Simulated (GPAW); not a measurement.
InAs, 2 atoms in the cell. Symmetry: Fm-3m, No. 225, cubic system. The conventional cell has a = 5.755 Å, b = 5.755 Å, c = 5.755 Å, α = 90.00°, β = 90.00°, γ = 90.00°. In (site symmetry m-3m) has 6 As at 2.88 Å as nearest neighbours. As (site symmetry m-3m) is surrounded by 6 In at 2.88 Å. Measurements of this composition are mostly on another form, of space group No. 216.

```yaml
Program: GPAW 26.7.0
Task: single point
Functional: HSE06
Potentials_or_basis: GPAW PAW data sets (gpaw-data 1.2.1)
Cutoff: 450 eV
Basis: pw
k_mesh: 4 × 4 × 4
Occupations: fermi-dirac, width 0.05 eV
Spin: no spin polarisation
Ranks: 4
Maxiter: 60
```

Potentials or basis: GPAW PAW data sets (gpaw-data 1.2.1), pw.

Launch:

```console
$ OMP_NUM_THREADS=1 mpirun -n 4 gpaw python run.py
```

Hardware: 4 MPI ranks on Arm Neoverse V1, on a shared host.

Question: Estimate the wall time of this run.

Answer: It took 5.3 min on 4 MPI ranks on Arm Neoverse V1, with other jobs on the host, peak memory 0.2 GiB a rank. Counts: scf iterations 17, plane waves 1056, bands 14, k points 8.
